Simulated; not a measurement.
# MgZn2 (P-6m2): single point with PBE

Aim: the single point of MgZn2 with PBE.

Everything below comes from runs of the program. Logs are shortened: lines on timing, memory, paths and dates and some standing lists are left out, and cuts for length are marked.

## 1. The cell of the first run

It takes space group P-6m2 (No. 187, hexagonal). Conventional cell: a = 2.948 Å, b = 2.948 Å, c = 13.851 Å, α = 90.00°, β = 90.00°, γ = 120.00°. Zn (site symmetry 3m) has 9 Zn at 2.75 to 2.95 Å and 3 Mg at 2.93 Å as nearest neighbours. Zn (site symmetry -6m2) is surrounded by 6 Mg at 2.92 Å and 6 Zn at 2.95 Å. Around Zn (site symmetry -6m2) lie 12 Zn at 2.75 to 2.95 Å. Around Mg (site symmetry 3m) lie 6 Zn at 2.92 to 2.93 Å and 6 Mg at 2.95 Å.

The cell comes from a database or a generator and needn't be the stable form of this composition.

## 2. Single point, PBE (another cell of the same crystal, with 6 atoms)

File input.yaml:

```yaml
crystal:
  lattice:
    - [2.9478742, 0.0, 0.0]
    - [-1.4739371, 2.5529339444, 0.0]
    - [0.0, 0.0, 13.851021]
  atoms:
    - { symbol: Zn, position: [0.6666666667, 0.3333333333, 0.156321] }
    - { symbol: Zn, position: [0.6666666667, 0.3333333333, 0.843679] }
    - { symbol: Zn, position: [0.6666666667, 0.3333333333, 0.5] }
    - { symbol: Zn, position: [0.0, 0.0, 0.0] }
    - { symbol: Mg, position: [0.0, 0.0, 0.32881] }
    - { symbol: Mg, position: [0.0, 0.0, 0.67119] }
hamiltonian:
  xc: pbe
  pseudopotentials: { kind: paw }
kpoints:
  mp_grid: { grid: [10, 10, 2] }
scf:
  occupations: { method: gaussian, width: 0.05 }
output:
  forces: true
  stress: true
  eigenvalues: true
  write_density: true
  write_potential: true
  elf: true
  volumetric_format: npy
```

Potentials or basis: built-in PAW.

On the command line:

```console
$ dft run input.yaml --threads 2 --pin off --max-ram 5632MiB --backend cpu --events-out ev --progress --plain --runs-dir out
```

Log:

```text
Warning: RAYON_NUM_THREADS=2 ignored (pool sized by the plan → 2); use --threads N
Engine: dft, x86_64-unknown-linux-gnu
Pseudopotentials: kind: paw
Pseudopotential: Zn, paw, valence charge 12, recommended cutoff 420 eV (normal), Zn.paw
Pseudopotential: Mg, paw, valence charge 10, recommended cutoff 420 eV (normal), Mg.paw
Functional definition: PBE
  parameter kappa = 0.804
  parameter beta = 0.06672455060314922
  exchange = pbe_x(kappa = kappa, mu = beta*pi^2/3)
  correlation = pbe_c(beta = beta)
Crystal: 6 atoms, lattice volume = 104.239 Å³
Basis set: ecut = 420 eV, 2027 PW (Γ), exchange–correlation on 40×40×192 points (8 copies of the dense FFT grid, shifted against one another)
Bands: 41, of which v1, the nominal top of the filled ones, is band 34 counted from 1 (33 counted from 0)
Symmetry: 12 space group operations
Space group: P-6m2 (ITA 187), of the structure as read, at distance tolerance 4.7e-5 Å
k-points: 28 of 200 (time reversal used)
Non-local potential: Zn, projectors of the file, l = 0: 2, l = 1: 2, l = 2: 3, l = 3: 1
Non-local potential: Mg, projectors of the file, l = 0: 3, l = 1: 2, l = 2: 1
PAW form: soft (Blöchl's): semilocal exchange-correlation on the pseudo side does not see the compensation charge
PAW one-centre angular grid: Zn, 590 points (default); XC on 64 Gauss nodes
PAW one-centre angular grid: Mg, 110 points (default); XC on 64 Gauss nodes
Initial density: superposition of atomic densities (neutral atoms: chi_scale 0, normalization atom), corrected by the library's trained network
Initial wavefunctions: pseudopotential atomic-orbital guess
Functional: x = pbe(κ = 0.804, μ = 0.2195149727645171), c = pbe(β = 0.06672455060314922)
SCF iter   1: F=—  HF=-17123.625380 eV  |F-HF|=—  |Δ(HF+E_count)|=         —  Δρ=2.79e-3  dr2=2.29e-1  ethr=1.77e-3  ⟨swp⟩=8.9  Hψ=5637  notcnv=0  defer=3
preconditioner: auto → Resta (q_TF=auto, 2.541 Å⁻¹)  ε∞=7.8  [insulator: Δε(μ)=0.109 eV  Ē_g=10.024 eV  σ=0.050 eV  W_gap=0.64  n_scr=28 (ndim 8)  ℏωp=26.2 eV  f_vac=0.000  D(μ)=2.26/eV (n_scr^D=8)  ε∞_Penn≈7.8]
SCF iter   2: F=—  HF=-17123.609999 eV  |F-HF|=—  |Δ(HF+E_count)|=   1.54e-2  Δρ=1.58e-3  dr2=1.11e-2  ethr=3.37e-4  ⟨swp⟩=1.8  Hψ=1413  notcnv=0  defer=35
SCF iter   3: F=—  HF=-17123.608787 eV  |F-HF|=—  |Δ(HF+E_count)|=   1.21e-3  Δρ=8.17e-4  dr2=1.61e-3  ethr=1.64e-5  ⟨swp⟩=2.0  Hψ=1581  notcnv=0  defer=45
SCF iter   4: F=—  HF=-17123.608526 eV  |F-HF|=—  |Δ(HF+E_count)|=   2.61e-4  Δρ=4.97e-4  dr2=3.76e-4  ethr=2.36e-6  ⟨swp⟩=2.0  Hψ=1786  notcnv=0  defer=45
SCF iter   5: F=—  HF=-17123.608417 eV  |F-HF|=—  |Δ(HF+E_count)|=   1.10e-4  Δρ=8.82e-5  dr2=1.09e-5  ethr=5.53e-7  ⟨swp⟩=2.0  Hψ=1812  notcnv=0  defer=45
SCF iter   6: F=—  HF=-17123.608427 eV  |F-HF|=—  |Δ(HF+E_count)|=   1.08e-5  Δρ=2.63e-5  dr2=6.84e-7  ethr=1.61e-8  ⟨swp⟩=2.0  Hψ=1702  notcnv=0  defer=46
SCF iter   7: F=—  HF=-17123.608428 eV  |F-HF|=—  |Δ(HF+E_count)|=   6.76e-8  Δρ=2.56e-5  dr2=4.20e-7  ethr=1.47e-10  ⟨swp⟩=14.5  Hψ=9717  notcnv=0
SCF iter   8: F=-17123.608427 eV  HF=-17123.608427 eV  |F-HF|=3.15e-9  |Δ(HF+E_count)|=   2.19e-7  Δρ=4.37e-6  dr2=1.69e-8  ethr=1.47e-10  ⟨swp⟩=6.8  Hψ=7871  notcnv=0
SCF 1 converged in 8 iterations: F = -17123.608427 eV  dr2 = 1.69e-8
SCF converged after 8 iterations
Free energy (F): -17123.608427 eV
Harris-Foulkes:  -17123.608427 eV  (|F-HF|=3.15e-9)
Internal energy: -17123.605592 eV  (E = F + TS)
E sigma→0 (E₀):  -17123.607010 eV
Entropy (-TS):   -0.002835 eV (-0.473 meV/atom)
Fermi energy:    8.946867 eV
--- Per-component energies (eV) ---
  E_band       = -545.225884
  E_kinetic    = 673.524304
  E_local      = -9780.506792  (includes V_loc(G=0)·N_el)
  E_nonlocal   = 2633.868277
  E_hartree    = 3917.002849
  E_xc         = -607.375652
  E_vxc        = -283.184092  (∫ρ·V_xc dr)
  E_paw        = -7884.022603  (= ΣΔE_a)
  E_vpaw       = -1622.932991  (= ΣTr[D̂ρ^β])
  E_aug_tail   = -0.001475  (compensation charges beyond the density's cutoff)
  E_ewald      = -6076.094500
  E_smearing   = -0.002835  (= −TS)
  E_closure    = 0.000000  (closes the sum)
  Σ components = -17123.608427   (vs F -17123.608427, Δ=0.00e0)
--- Forces (eV/Å), atoms counted from 1 ---
  atom   1  Zn     0.00000000     0.00000000     0.00305548
  atom   2  Zn     0.00000000     0.00000000    -0.00305548
  atom   3  Zn     0.00000000     0.00000000     0.00000000
  atom   4  Zn     0.00000000    -0.00000000     0.00000000
  atom   5  Mg     0.00000000    -0.00000000    -0.05721122
  atom   6  Mg     0.00000000    -0.00000000     0.05721122
  max |Σ_I F_I| component: 5.55e-17 eV/Å
--- Stress (GPa, compression-positive) ---
        0.812488      -0.000000       0.000000
        0.000000       0.812488       0.000000
        0.000000       0.000000      -1.034221
  P = ⅓ Tr σ = 0.1969 GPa (1.969 kbar)
--- Band table (eV; the first three rows and the last of 28) ---
  k-point 0: bands = ["-66.9975", "-66.9975", "-33.7417", "-33.7417", "-33.7251", "-33.7251", "-33.7251", "-33.7251", "-0.4970", "0.5632", "0.6805", "0.9246", "1.3948", "1.3948", "1.3948", "1.4469", "1.4469", "1.4481", "1.5539", "1.5858", "1.5858", "1.6714", "1.6714", "1.6993", "1.6993", "1.8773", "1.8773", "1.8955", "1.8955", "1.9623", "1.9623", "3.3152", "3.4764", "6.8172", "7.9584", "12.4793", "13.2944", "19.5449", "19.7400", "21.1705", "21.1705"]
  k-point 1: bands = ["-66.9975", "-66.9975", "-33.7417", "-33.7417", "-33.7251", "-33.7251", "-33.7251", "-33.7251", "-0.4768", "0.3240", "0.9122", "0.9363", "1.3619", "1.3949", "1.3949", "1.4469", "1.4469", "1.5067", "1.5858", "1.5858", "1.6714", "1.6714", "1.6993", "1.6993", "1.8272", "1.8773", "1.8773", "1.8956", "1.8956", "1.9623", "1.9623", "2.2940", "5.1357", "5.1516", "9.7718", "10.2342", "15.6344", "16.6692", "21.3254", "21.3254", "21.3983"]
  k-point 2: bands = ["-66.9969", "-66.9969", "-33.7410", "-33.7409", "-33.7308", "-33.7308", "-33.7265", "-33.7265", "-0.2664", "0.7873", "0.8690", "0.9891", "1.3600", "1.3736", "1.4325", "1.4430", "1.4610", "1.5178", "1.5255", "1.6029", "1.6240", "1.6544", "1.7025", "1.7044", "1.7107", "1.8325", "1.8464", "1.8725", "1.8882", "1.9126", "1.9701", "3.5583", "3.7646", "7.1056", "8.1467", "12.7136", "13.4842", "18.5393", "19.1999", "19.2452", "19.8158"]
  k-point 27: bands = ["-66.9908", "-66.9908", "-33.7715", "-33.7715", "-33.7603", "-33.7603", "-33.7328", "-33.7328", "1.0753", "1.1401", "1.2243", "1.2315", "1.3690", "1.5076", "1.5502", "1.5588", "1.5635", "1.5981", "1.6322", "1.6590", "1.6757", "1.7324", "1.7427", "1.8046", "1.8727", "1.8911", "1.9233", "1.9802", "6.3856", "6.8050", "7.9361", "8.2267", "8.5617", "8.8310", "9.0584", "9.4821", "10.0245", "10.5460", "10.6841", "11.0105", "11.6618"]
```

Run time: 7.2 s. Hardware: 2 threads of Intel Xeon Platinum 8488C (Sapphire Rapids), shared host; peak memory 0.45 GiB.

Results:

```yaml
Free_energy: -17123.6084 eV
Pressure: 0.2 GPa
Largest_force: 0.057 eV/Å
Band_gap_on_the_k_mesh: none (metal or under the smearing width)
```

Forces on the atoms (eV/Å):
```
Zn   0.000  0.000  0.003
Zn   0.000  0.000 -0.003
Zn   0.000  0.000  0.000
Zn   0.000  0.000  0.000
Mg   0.000  0.000 -0.057
Mg   0.000  0.000  0.057
```

Levels at points of the mesh, in eV from the Fermi level:
```
             k point  band 32  band 33  band 34  band 35  band 36  band 37
  (0.00, 0.00, 0.00)    -5.63    -5.47    -2.13    -0.99     3.53     4.35
 (0.00, 0.00, -0.50)    -6.65    -3.81    -3.80     0.82     1.29     6.69
 (0.00, -0.50, 0.00)    -2.18    -2.18    -2.07    -0.31     0.11     0.78
(0.00, -0.50, -0.50)    -2.51    -1.78    -1.56    -1.18     0.14     1.31
```
